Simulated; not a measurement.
## CdF2: the effect of target pressure

CdF2:

```xyz
3
Lattice="0.0000 2.6940 2.6940 2.6940 0.0000 2.6940 2.6940 2.6940 0.0000" Properties=species:S:1:pos:R:3 pbc="T T T"
Cd    0.0000    0.0000    0.0000
F     4.0410    4.0410    4.0410
F     1.3470    1.3470    1.3470
```

Alike in all runs:

```yaml
Program: an electronic-structure code
Task: relaxation of cell and atoms
Functional: PBEsol
Potentials_or_basis: all-electron LAPW, scalar-relativistic
Basis_error_allowed: 0.002 eV/atom
k_mesh: 9 × 9 × 9
Occupations: fermi-dirac, width 0.05 eV
Spin: no spin polarisation
```

Each run relaxes the cell or the atoms first.

| target pressure | relaxed volume (Å³/atom) | gap on the mesh (eV) |
| --- | --- | --- |
| 0 GPa | 13.01 | 2.96 |
| 5 GPa | ? | ? |
| 10 GPa | 12.05 | 3.23 |
| 20 GPa | 11.38 | 3.43 |
| 30 GPa | 10.87 | 3.59 |

Question: What does the run with target pressure 5 GPa give?

Answer: Relaxed volume 12.48 Å³/atom; gap on the mesh 3.11 eV.

Worked out: In Murnaghan's law V^(-B') rises as a straight line in P. The other rows fit best with B' = 4.4, V0 = 13.01 Å³/atom and B0 = 110 GPa, which gives 12.48 Å³/atom at 5 GPa, against the run's 12.48. A parabola through the other rows of the gap on the mesh, of slope 0.0264 eV per GPa there, gives 3.10 eV, against the run's 3.11.

Caveats: an odd mesh through Γ misses points on the zone boundary, where band edges often lie; the volume moved by over 15 % (some runs).

Time and hardware: 5 timed runs behind this (PBEsol cell relaxation; inputs of 3 atoms) took 17 to 34 s of wall time each (median 25 s), on 2 threads of Intel Xeon Platinum 8259CL (Skylake/Cascade Lake). Launch command: `dft run input.yaml --threads 2 --pin off --max-ram 8192MiB --backend cpu --events-out ev --progress --plain --runs-dir out`. The hosts were shared with other jobs. The program was a development build.
